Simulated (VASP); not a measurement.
CuPd (Skaergaardite):

```
Pd Cu
1.0
     2.98800    0.00000    0.00000
     0.00000    2.98800    0.00000
     0.00000    0.00000    2.98800
Pd Cu
1 1
Direct
  0.50000 0.50000 0.50000
  0.00000 0.00000 0.00000
```

```yaml
Program: VASP 6.6.1
Task: relaxation of cell and atoms
Functional: PBE
Potentials_or_basis: VASP PAW PBE potentials, release 64 (Pd_GW, Cu_GW)
Cutoff: 600 eV
k_mesh: 9 × 9 × 9
Occupations: fermi-dirac, width 0.05 eV
Spin: no spin polarisation
```

At the start: pressure 3.8 GPa; volume 13.34 Å³/atom.

Task: How do energy, volume and symmetry change on relaxing?

Result: Over 3 steps the energy falls by 2.6 meV/atom and the volume is 13.60 Å³/atom (+1.9 %); space group Pm-3m (No. 221, to 0.05 Å).

Step by step:
```csv
step,energy change (eV),largest force (eV/Å),pressure (GPa),volume (Å³)
1,0.0000,0.0000,3.80,26.68
2,0.0034,0.0000,-3.79,27.92
3,-0.0052,0.0000,0.00,27.20
```

Final structure:
```
Pd Cu
1.0
     3.00722    0.00000    0.00000
     0.00000    3.00722    0.00000
     0.00000    0.00000    3.00722
Pd Cu
1 1
Direct
  0.50000 0.50000 0.50000
  0.00000 0.00000 0.00000
```

The PBE cell relaxation behind this (2 atoms in its input) took 44 s on one MPI rank of Intel Xeon Platinum 8488C (Sapphire Rapids). Command: `mpirun -np 1 vasp_std > vasp.out`. The host was shared, so the time is rough.
